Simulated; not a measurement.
# NiPt (P4/mmm): notebook

Runs on NiPt. Level: PBEsol. Tasks: single point.

All numbers are computed with an electronic-structure code; they aren't measurements. Logs are shortened: lines on timing, memory, paths and dates and some standing lists are left out, and cuts for length are marked.

## Step 1: Starting point

Symmetry: P4/mmm, No. 123, tetragonal system. Conventional cell: a = 2.710 Å, b = 2.710 Å, c = 3.578 Å, α = 90.00°, β = 90.00°, γ = 90.00°. Pt (site symmetry 4/mmm) has 8 Ni at 2.62 Å and 4 Pt at 2.71 Å as nearest neighbours. Around Ni (site symmetry 4/mmm) lie 8 Pt at 2.62 Å and 4 Ni at 2.71 Å.

The cell comes from a database or a generator and needn't be the stable form of this composition.

## Step 2: Single point, PBEsol

input.yaml reads:

```yaml
crystal:
  lattice:
    - [2.7099397941, 0.0, 0.0]
    - [0.0, 2.7099397941, 0.0]
    - [0.0, 0.0, 3.57832]
  atoms:
    - { symbol: Pt, position: [0.0, 0.0, 0.0] }
    - { symbol: Ni, position: [0.5, 0.5, 0.5] }
hamiltonian:
  xc: pbesol
  pseudopotentials: { kind: paw }
kpoints:
  mp_grid: { grid: [10, 10, 8] }
scf:
  occupations: { method: fermi_dirac, width: 0.05 }
output:
  forces: true
  stress: true
  eigenvalues: true
```

Potentials or basis: built-in PAW.

Run with:

```sh
dft run input.yaml --threads 2 --pin off --max-ram 5632MiB --backend cpu --events-out ev --progress --plain --runs-dir out
```

Output:

```text
Warning: RAYON_NUM_THREADS=2 ignored (pool sized by the plan → 2); use --threads N
Engine: dft, aarch64-unknown-linux-gnu
Pseudopotentials: kind: paw
Pseudopotential: Pt, paw, valence charge 18, recommended cutoff 420 eV (normal), Pt.paw
Pseudopotential: Ni, paw, valence charge 18, recommended cutoff 420 eV (normal), Ni.paw
Functional definition: PBEsol
  exchange = pbesol_x
  correlation = pbesol_c
Crystal: 2 atoms, lattice volume = 26.278 Å³
Basis set: ecut = 420 eV, 519 PW (Γ), exchange–correlation on 40×40×48 points (8 copies of the dense FFT grid, shifted against one another)
Bands: 22, of which v1, the nominal top of the filled ones, is band 18 counted from 1 (17 counted from 0)
Symmetry: 16 space group operations
Space group: P4/mmm (ITA 123), of the structure as read, at distance tolerance 3.0e-5 Å
k-points: 105 of 800
Non-local potential: Pt, projectors of the file, l = 0: 3, l = 1: 2, l = 2: 2, l = 3: 1
Non-local potential: Ni, projectors of the file, l = 0: 3, l = 1: 2, l = 2: 3, l = 3: 1
PAW form: soft (Blöchl's): semilocal exchange-correlation on the pseudo side does not see the compensation charge
PAW frozen core: Pt, regenerated for the run's functional, and the local potential with it (the file was generated under x = pbe(κ = 0.804, μ = 0.2195149727645171), c = pbe(β = 0.06672455060314922))
PAW frozen core: Ni, regenerated for the run's functional, and the local potential with it (the file was generated under x = pbe(κ = 0.804, μ = 0.2195149727645171), c = pbe(β = 0.06672455060314922))
PAW one-centre angular grid: Pt, 590 points (default); XC on 64 Gauss nodes
PAW one-centre angular grid: Ni, 590 points (default); XC on 64 Gauss nodes
Initial density: superposition of atomic densities (neutral atoms: chi_scale 0, normalization atom), corrected by the library's trained network
Initial wavefunctions: pseudopotential atomic-orbital guess
Functional: x = pbesol(κ = 0.804, μ = 0.12345679012345678), c = pbesol(β = 0.046)
SCF iter   1: F=—  HF=-18188.946047 eV  |F-HF|=—  |Δ(HF+E_count)|=         —  Δρ=2.61e-2  dr2=1.10e-1  ethr=1.77e-3  ⟨swp⟩=5.4  Hψ=8905  notcnv=0
preconditioner: auto → none  [metal: Δε(μ)=0.007 eV  Ē_g=8.741 eV  σ=0.050 eV  W_gap=0.04  n_scr=6 (ndim 8)  ℏωp=32.4 eV  f_vac=0.000  D(μ)=4.58/eV (n_scr^D=82)  sad-step TF]
SCF iter   2: F=—  HF=-18188.935006 eV  |F-HF|=—  |Δ(HF+E_count)|=   1.10e-2  Δρ=9.75e-3  dr2=1.66e-2  ethr=3.07e-4  ⟨swp⟩=2.0  Hψ=3497  notcnv=0
SCF iter   3: F=—  HF=-18188.932556 eV  |F-HF|=—  |Δ(HF+E_count)|=   2.45e-3  Δρ=9.18e-4  dr2=1.33e-4  ethr=4.61e-5  ⟨swp⟩=2.3  Hψ=3426  notcnv=0
SCF iter   4: F=—  HF=-18188.932528 eV  |F-HF|=—  |Δ(HF+E_count)|=   2.80e-5  Δρ=1.94e-4  dr2=9.39e-6  ethr=3.70e-7  ⟨swp⟩=2.4  Hψ=4131  notcnv=0
SCF iter   5: F=—  HF=-18188.932518 eV  |F-HF|=—  |Δ(HF+E_count)|=   9.35e-6  Δρ=7.81e-5  dr2=7.77e-7  ethr=2.61e-8  ⟨swp⟩=2.0  Hψ=3396  notcnv=0
SCF iter   6: F=-18188.932519 eV  HF=-18188.932519 eV  |F-HF|=2.65e-9  |Δ(HF+E_count)|=   2.60e-7  Δρ=6.26e-6  dr2=3.75e-9  ethr=2.78e-10  ⟨swp⟩=5.3  Hψ=10070  notcnv=0
SCF 1 converged in 6 iterations: F = -18188.932519 eV  dr2 = 3.75e-9
SCF converged after 6 iterations
Free energy (F): -18188.932519 eV
Harris-Foulkes:  -18188.932519 eV  (|F-HF|=2.65e-9)
Internal energy: -18188.896795 eV  (E = F + TS)
E sigma→0 (E₀):  -18188.914657 eV
Entropy (-TS):   -0.035724 eV (-17.862 meV/atom)
Fermi energy:    20.656484 eV
--- Per-component energies (eV) ---
  E_band       = -412.014461
  E_kinetic    = 919.768810
  E_local      = -5021.498940  (includes V_loc(G=0)·N_el)
  E_nonlocal   = 841.422591
  E_hartree    = 2038.698351
  E_xc         = -344.566158
  E_vxc        = -411.400855  (∫ρ·V_xc dr)
  E_paw        = -10912.883610  (= ΣΔE_a)
  E_vpaw       = -817.701298  (= ΣTr[D̂ρ^β])
  E_aug_tail   = 0.000699  (compensation charges beyond the density's cutoff)
  E_ewald      = -5710.322807
  E_core_change = 0.484270  (= ΣΔE_core)
  E_smearing   = -0.035724  (= −TS)
  E_closure    = -0.000000  (closes the sum)
  Σ components = -18188.932519   (vs F -18188.932519, Δ=0.00e0)
--- Forces (eV/Å), atoms counted from 1 ---
  atom   1  Pt    -0.00000000     0.00000000     0.00000000
  atom   2  Ni     0.00000000     0.00000000     0.00000000
  max |Σ_I F_I| component: 9.74e-29 eV/Å
--- Stress (GPa, compression-positive) ---
       -7.201785       0.000000       0.000000
        0.000000      -7.201785       0.000000
        0.000000       0.000000      -7.072086
  P = ⅓ Tr σ = -7.1586 GPa (-71.586 kbar)
--- Band table (eV; the first three rows and the last of 105) ---
  k-point 0: bands = ["-81.9886", "-77.9220", "-42.5978", "-42.4828", "-42.4828", "-32.0427", "-31.9631", "-31.9631", "10.9323", "14.6265", "14.6848", "17.8238", "17.8238", "18.8291", "19.3143", "19.8915", "20.7135", "20.9440", "20.9440", "23.6533", "31.5629", "32.3429"]
  k-point 1: bands = ["-81.9886", "-77.9220", "-42.5978", "-42.4828", "-42.4828", "-32.0449", "-31.9632", "-31.9632", "11.1411", "14.6784", "14.7652", "17.8915", "17.8915", "18.7440", "19.3636", "19.8110", "20.6565", "20.7512", "20.7512", "22.6868", "32.7797", "32.7874"]
  k-point 2: bands = ["-81.9886", "-77.9220", "-42.5978", "-42.4827", "-42.4827", "-32.0502", "-31.9632", "-31.9632", "11.7245", "14.8127", "14.9609", "18.0919", "18.0919", "18.5303", "19.5053", "19.5878", "20.2702", "20.2702", "20.4966", "20.8369", "34.0083", "34.0083"]
  k-point 104: bands = ["-81.9816", "-77.8910", "-42.5897", "-42.5238", "-42.5238", "-32.2513", "-32.2513", "-31.9950", "14.6050", "15.7972", "15.7972", "17.7783", "18.2018", "18.2018", "19.3513", "19.6294", "20.4348", "21.5027", "27.9081", "27.9081", "27.9258", "29.3330"]
```

Wall time 1.6 s (2 threads of Arm Neoverse V2, shared host); peak memory 0.34 GiB.

What came out:

| Property | Result |
| --- | --- |
| Free energy | -18188.9325 eV |
| Pressure | -7.2 GPa |
| Band gap on the k mesh | none (metal or under the smearing width) |

Caveat: the PAW data sets come from PBE, with cores solved anew for the run's functional, which leaves a small shift of forces and pressure. Spin polarisation is off, so any magnetic state and its effect on volume and gap are missing.

## Step 3: Single point, PBEsol, collinear spin, ferromagnetic start

Edit input.yaml of step 2 so:

```diff
@@ -7,3 +7,3 @@
     - { symbol: Pt, position: [0.0, 0.0, 0.0] }
-    - { symbol: Ni, position: [0.5, 0.5, 0.5] }
+    - { symbol: Ni, position: [0.5, 0.5, 0.5], spin: 1.0 }
 hamiltonian:
@@ -11,2 +11,4 @@
   pseudopotentials: { kind: paw }
+magnetization:
+  spin_polarized: true
 kpoints:
```

Potentials or basis: built-in PAW.

Run with:

```sh
dft run input.yaml --threads 2 --pin off --max-ram 5632MiB --backend cpu --events-out ev --progress --plain --runs-dir out
```

Wall time 6.4 s (2 threads of Arm Neoverse V2, shared host); peak memory 0.4 GiB.

Results (log left out):

| Quantity | Value |
| --- | --- |
| Free energy | -18188.9591 eV |
| Pressure | -5.4 GPa |
| Band gap on the k mesh | none (metal or under the smearing width) |
| Net moment | 1.10 μB per cell |
| Absolute moment | 1.18 μB per cell |
| Site moments | Pt +0.36; Ni +0.76 μB |

Stress tensor (GPa, compression positive):
```
-5.56  0.00  0.00
 0.00 -5.56  0.00
 0.00  0.00 -5.03
```

Levels at points of the mesh, in eV from the Fermi level:
Spin up:
```
              k point  band 16  band 17  band 18  band 19  band 20  band 21  band 22  band 23
   (0.00, 0.00, 0.00)    -1.12    -0.21    -0.11    -0.11     2.95    10.77    11.62    11.62
  (0.00, 0.00, -0.50)    -1.87    -1.87    -1.73    -1.27    -0.69    15.65    16.26    16.57
  (0.00, -0.50, 0.00)    -1.85    -1.70    -1.47     0.24     2.26    10.90    11.29    13.87
 (0.00, -0.50, -0.50)    -0.47    -0.47    -0.37    -0.16    -0.09     5.05     6.94    16.68
 (-0.50, -0.50, 0.00)    -0.13    -0.13     0.75     1.53     1.53     7.83     9.72    11.26
(-0.50, -0.50, -0.50)    -1.38    -0.78     0.75     7.11     7.11     7.11     8.49     9.04
```
Spin down:
| k point | band 16 | band 17 | band 18 | band 19 | band 20 | band 21 |
| --- | --- | --- | --- | --- | --- | --- |
| (0.00, 0.00, 0.00) | -0.58 | 0.27 | 0.60 | 0.60 | 2.98 | 10.98 |
| (0.00, 0.00, -0.50) | -1.18 | -0.96 | -0.96 | -0.47 | -0.45 | 15.81 |
| (0.00, -0.50, 0.00) | -1.20 | -1.10 | -0.78 | 0.83 | 2.49 | 11.06 |
| (0.00, -0.50, -0.50) | -0.35 | -0.09 | 0.29 | 0.37 | 0.50 | 5.42 |
| (-0.50, -0.50, 0.00) | 0.66 | 0.66 | 1.04 | 1.55 | 1.55 | 8.10 |
| (-0.50, -0.50, -0.50) | -0.85 | 0.00 | 1.05 | 7.30 | 7.36 | 7.36 |

Caveat: the PAW data sets come from PBE, with cores solved anew for the run's functional, which leaves a small shift of forces and pressure.

## Step 4: Single point, PBEsol, collinear spin, random start

Edit input.yaml of step 3 so:

```diff
@@ -7,3 +7,3 @@
     - { symbol: Pt, position: [0.0, 0.0, 0.0] }
-    - { symbol: Ni, position: [0.5, 0.5, 0.5], spin: 1.0 }
+    - { symbol: Ni, position: [0.5, 0.5, 0.5], spin: 0.81 }
 hamiltonian:
```

Run with:

```sh
dft run input.yaml --threads 2 --pin off --max-ram 5632MiB --backend cpu --events-out ev --progress --plain --runs-dir out
```

Run time: 7.1 s. Hardware: 2 threads of Arm Neoverse V2, shared host; peak memory 0.4 GiB.

It converged, with:

```yaml
Free_energy: -18188.9591 eV
Pressure: -5.4 GPa
Band_gap_on_the_k_mesh: none (metal or under the smearing width)
Net_moment: 1.10 μB per cell
Absolute_moment: 1.18 μB per cell
Site_moments: Pt +0.36; Ni +0.76 μB
```

Stress tensor (GPa, compression positive):
```
-5.56  0.00  0.00
 0.00 -5.56  0.00
 0.00  0.00 -5.03
```

Levels at points of the mesh, in eV from the Fermi level:
Spin up:
| k point | band 15 | band 16 | band 17 | band 18 | band 19 | band 20 | band 21 | band 22 | band 23 |
| --- | --- | --- | --- | --- | --- | --- | --- | --- | --- |
| (0.00, 0.00, 0.00) | -1.70 | -1.12 | -0.21 | -0.11 | -0.11 | 2.95 | 10.77 | 11.62 | 11.62 |
| (0.00, 0.00, -0.50) | -2.10 | -1.87 | -1.87 | -1.73 | -1.27 | -0.69 | 15.65 | 16.26 | 16.57 |
| (0.00, -0.50, 0.00) | -2.57 | -1.85 | -1.70 | -1.47 | 0.24 | 2.26 | 10.90 | 11.29 | 13.87 |
| (0.00, -0.50, -0.50) | -0.78 | -0.47 | -0.47 | -0.37 | -0.16 | -0.09 | 5.05 | 6.94 | 16.68 |
| (-0.50, -0.50, 0.00) | -0.16 | -0.13 | -0.13 | 0.75 | 1.53 | 1.53 | 7.83 | 9.72 | 11.26 |
| (-0.50, -0.50, -0.50) | -1.45 | -1.38 | -0.78 | 0.75 | 7.11 | 7.11 | 7.11 | 8.49 | 9.04 |
Spin down:
```tsv
k point	band 14	band 15	band 16	band 17	band 18	band 19	band 20	band 21	band 22	band 23
(0.00, 0.00, 0.00)	-1.65	-1.14	-0.58	0.27	0.60	0.60	2.98	10.98	11.68	11.68
(0.00, 0.00, -0.50)	-1.85	-1.85	-1.18	-0.96	-0.96	-0.47	-0.45	15.81	16.33	16.70
(0.00, -0.50, 0.00)	-2.02	-2.00	-1.20	-1.10	-0.78	0.83	2.49	11.06	11.53	13.96
(0.00, -0.50, -0.50)	-1.56	-0.47	-0.35	-0.09	0.29	0.37	0.50	5.42	7.19	16.69
(-0.50, -0.50, 0.00)	0.00	0.38	0.66	0.66	1.04	1.55	1.55	8.10	9.94	11.33
(-0.50, -0.50, -0.50)	-2.19	-1.15	-0.85	0.00	1.05	7.30	7.36	7.36	8.74	9.17
```

Caveat: the PAW data sets come from PBE, with cores solved anew for the run's functional, which leaves a small shift of forces and pressure. The run has no spin-orbit coupling, so splittings on Pt are missing.

## Step 5: Single point, PBEsol, collinear spin, ferromagnetic start

Edit input.yaml of step 4 so:

```diff
@@ -7,3 +7,3 @@
     - { symbol: Pt, position: [0.0, 0.0, 0.0] }
-    - { symbol: Ni, position: [0.5, 0.5, 0.5], spin: 0.81 }
+    - { symbol: Ni, position: [0.5, 0.5, 0.5], spin: 2.5 }
 hamiltonian:
```

Run with:

```sh
dft run input.yaml --threads 2 --pin off --max-ram 5632MiB --backend cpu --events-out ev --progress --plain --runs-dir out
```

Run time: 6.6 s. Hardware: 2 threads of Arm Neoverse V2, shared host; peak memory 0.4 GiB.

It converged, with:

```
Free energy            : -18188.9591 eV
Pressure               : -5.4 GPa
Band gap on the k mesh : none (metal or under the smearing width)
Net moment             : 1.10 μB per cell
Absolute moment        : 1.18 μB per cell
Site moments           : Pt +0.36; Ni +0.76 μB
```

Stress tensor (GPa, compression positive):
```
-5.56  0.00  0.00
 0.00 -5.56  0.00
 0.00  0.00 -5.03
```

Levels at points of the mesh, in eV from the Fermi level:
Spin up:
```tsv
k point	band 15	band 16	band 17	band 18	band 19	band 20	band 21	band 22	band 23	band 24
(0.00, 0.00, 0.00)	-1.70	-1.12	-0.21	-0.11	-0.11	2.95	10.77	11.62	11.62	17.94
(0.00, 0.00, -0.50)	-2.10	-1.87	-1.87	-1.73	-1.27	-0.69	15.65	16.26	16.57	16.57
(0.00, -0.50, 0.00)	-2.57	-1.85	-1.70	-1.47	0.24	2.26	10.90	11.29	13.87	13.98
(0.00, -0.50, -0.50)	-0.78	-0.47	-0.47	-0.37	-0.16	-0.09	5.05	6.94	16.68	17.06
(-0.50, -0.50, 0.00)	-0.16	-0.13	-0.13	0.75	1.53	1.53	7.83	9.72	11.26	13.04
(-0.50, -0.50, -0.50)	-1.45	-1.38	-0.78	0.75	7.11	7.11	7.11	8.49	9.04	9.06
```
Spin down:
```csv
k point,band 16,band 17,band 18,band 19,band 20,band 21
"(0.00, 0.00, 0.00)",-0.58,0.27,0.60,0.60,2.98,10.98
"(0.00, 0.00, -0.50)",-1.18,-0.96,-0.96,-0.47,-0.45,15.81
"(0.00, -0.50, 0.00)",-1.20,-1.10,-0.78,0.83,2.49,11.06
"(0.00, -0.50, -0.50)",-0.35,-0.09,0.29,0.37,0.50,5.42
"(-0.50, -0.50, 0.00)",0.66,0.66,1.04,1.55,1.55,8.10
"(-0.50, -0.50, -0.50)",-0.85,0.00,1.05,7.30,7.36,7.36
```

Caveat: the PAW data sets come from PBE, with cores solved anew for the run's functional, which leaves a small shift of forces and pressure.

## Step 6: The runs side by side

| spin | gap on the mesh (eV) | pressure (GPa) | moment (μB) |
| --- | --- | --- | --- |
| off | none | -7.2 | - |
| collinear, ferromagnetic start | none | -5.4 | 1.10 |
| collinear, random start | none | -5.4 | 1.10 |

Alike in all rows: task single point; level PBEsol; potentials or basis built-in PAW; cell as given; k mesh 10 × 10 × 8; cutoff (eV) 420; smearing fermi-dirac 0.05 eV.

Every run on the cell as given and a fine mesh finds a metal.

Caveats: the PAW data sets come from PBE, with cores solved anew for the run's functional, which leaves a small shift of forces and pressure.

Total energies depend on the potentials used, so only differences within one code and one set of settings carry meaning.
